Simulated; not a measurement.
The system is Fe.

```
Fe
1.0
     2.41537    0.00000    0.00000
     1.20126    2.35867    0.00000
     0.00726   -0.00016    4.27309
Fe
2
Direct
  0.13700 0.22948 0.25000
  0.86300 0.77052 0.75000
```

This isn't the form of Fe at room conditions, which is bcc.

Base run:

- Program: an electronic-structure code
- Functional: PBEsol
- Potentials or basis: built-in PAW
- Cutoff: 420 eV (not typed: the program's choice for these potentials)
- k mesh: 12 × 11 × 6
- Occupations: fermi-dirac, width 0.05 eV
- Spin: collinear spin, ferromagnetic start
- Starting moments: [3.0, 3.0] μB

Its results: band gap on the k mesh none (metal or under the smearing width); pressure -11.9 GPa; largest force 0.077 eV/Å.

Task: The run is repeated on the same cell with these changes: spin from collinear spin, ferromagnetic start to no spin polarisation. What comes out?

Result: Band gap on the k mesh none (metal or under the smearing width); pressure -39.4 GPa; largest force 0.476 eV/Å.

Caveats: the PAW data sets come from PBE, with cores solved anew for the run's functional, which leaves a small shift of forces and pressure; the pressure on the cell as given is tens of GPa (some runs).

Time and hardware: of two timed runs behind this (PBEsol single point; inputs of 2 atoms), the shorter took 4.3 s of wall time and the longer 15 s, on 2 threads of Arm Neoverse V2. Launch command: `dft run input.yaml --threads 2 --pin off --max-ram 5632MiB --backend cpu --events-out ev --progress --plain --runs-dir out`. The hosts were shared, and the program was a development build.
